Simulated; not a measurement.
**Calculated field gradients at the nuclei for Al₂SiO₅**

The cell is a Materials Project structure (computed, not necessarily an observed phase).

```cif
data_Al2SiO5
_symmetry_space_group_name_H-M 'Pnnm'
_symmetry_Int_Tables_number 58
_cell_length_a 7.7836
_cell_length_b 7.8872
_cell_length_c 5.5541
_cell_angle_alpha 90.000
_cell_angle_beta 90.000
_cell_angle_gamma 90.000
loop_
_atom_site_label
_atom_site_type_symbol
_atom_site_symmetry_multiplicity
_atom_site_Wyckoff_symbol
_atom_site_fract_x
_atom_site_fract_y
_atom_site_fract_z
Al1 Al 4 e 0.0000 0.0000 0.2421
Al5 Al 4 g 0.1299 0.6384 0.0000
Si Si 4 g 0.2458 0.2513 0.0000
O13 O 8 h 0.7294 0.3671 0.7399
O21 O 4 g 0.3973 0.9001 0.5000
O25 O 4 g 0.4229 0.3626 0.5000
O29 O 4 g 0.4247 0.3622 0.0000
```

One atom of each set is listed.

Computed with an electronic-structure code: DFT, r2SCAN, plane waves and PAW, scalar-relativistic, 500 eV cutoff, Γ-centred 3×3×5 k-points, Fermi–Dirac smearing 0.02 eV.

Conventions: |V_zz| ≥ |V_yy| ≥ |V_xx|, η = (V_xx − V_yy)/V_zz, C_Q = eQV_zz/h. ν_Q = 3|C_Q|/[2I(2I − 1)].

Al-27: I = 5/2, Q = 146.6 mb; ¹⁷O: I = 5/2, Q = -25.58 mb. Quadrupole moments are those of Pyykkö's year-2017 table.

```csv
site,atoms,first shell,C_Q (MHz),η,ν_Q (MHz)
Al1,4,6 O at 1.83–2.07 Å,13.1,0.07,1.97
Al5,4,5 O at 1.81–1.89 Å,5.33,0.72,0.800
O13,8,"1 Si at 1.63 Å, 1 Al at 1.81 Å; also 1 Al at 2.07 Å",4.38,0.56,0.657
O21,4,"1 Si at 1.62 Å, 2 Al at 1.84–1.89 Å",-2.71,0.75,0.406
O25,4,3 Al at 1.81–1.83 Å; also 4 Si at 2.67–3.34 Å,3.12,0.21,0.469
O29,4,"1 Si at 1.64 Å, 2 Al at 1.89 Å",3.84,0.89,0.576
```

At O13 V_zz stands upright on the plane of its two bonds (within 12°). At O25 V_zz stands upright on the plane through its three neighbours (within 6°).

Si has no stable isotope with a ground-state quadrupole moment in the table, so these sites are left out.

With these PAW files V_zz is typically within 2 to 3 % of all-electron values, but misses above 10 % occur on Al.

Timing: the run behind this (32 atoms in its input) took 2.2 min (wall time) on one thread of Arm Neoverse V1. The command was `dft run input.yaml --threads 1 --pin off --max-ram 2560MiB --backend cpu --events-out ev --progress --plain --runs-dir out`. The host was shared, so the time is rough. The program was a development build.
